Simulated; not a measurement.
The elements of this relaxed crystal are hidden behind letters.

```
lattice vectors (Å)
   3.7613    2.1716    3.3945
  -3.7613    2.1716    3.3945
   0.0000   -4.3432    3.3945
fractional positions
X 0.2712 0.2712 0.2712
X 0.7288 0.7288 0.7288
Z 0.7980 0.2430 0.7980
Z 0.7980 0.7980 0.2430
Z 0.2430 0.7980 0.7980
Z 0.2020 0.7570 0.2020
Z 0.7570 0.2020 0.2020
Z 0.2020 0.2020 0.7570
```

Computed with DFT PBE, scalar-relativistic, plane waves, PAW. The final run on the 8-atom cell used 420 eV, a Γ-centred 6×6×6 mesh, 0.10 eV smearing and no spin polarisation.

| Item | Value |
| --- | --- |
| Space group | R-3m (No. 166) |
| Conventional cell | a = 7.523 Å, c = 10.184 Å |
| Volume per atom | 20.80 Å³ |
| Density | 4.15 g/cm³ |
| Formation energy | −0.09 eV/atom |
| Gap on the 6×6×6 mesh of the 8-atom cell | 0 eV (a metal) |

Energies are uncorrected and count from the elements' standard states at the same level.

Q: X is a p-block element of period 5 and Z is a p-block element of period 3. Which elements are they?

A: X = In, Z = P, so the formula is InP3. Density times volume gives a mean mass of 4.15 × 20.80/1.6605 = 52.0 u per atom, and this set has 51.9 u. Around In lie 3 P at 2.68 Å and 3 P at 2.94 Å; P is surrounded by 2 P at 2.22 Å, 1 In at 2.68 Å and 1 In at 2.94 Å. Other sets within the hints have nearly the same mass, so mass alone doesn't settle it; this one was computed.

A later test with randomly moved atoms came back to the same energy, though modes that don't fit the test's cell weren't probed.

Wall time of the runs with 8 atoms in the input, where recorded: PBE single point, 2.4 s; PBE cell relaxation, 64 s. They ran on one thread of Intel Xeon Platinum 8488C (Sapphire Rapids). Launch command: `dft run input.yaml --threads 1 --pin off --max-ram 2560MiB --backend cpu --events-out ev --progress --plain --runs-dir out`. The times give a sense of scale, and aren't a controlled comparison. The hosts were shared, so the times are rough. The program was a development build.
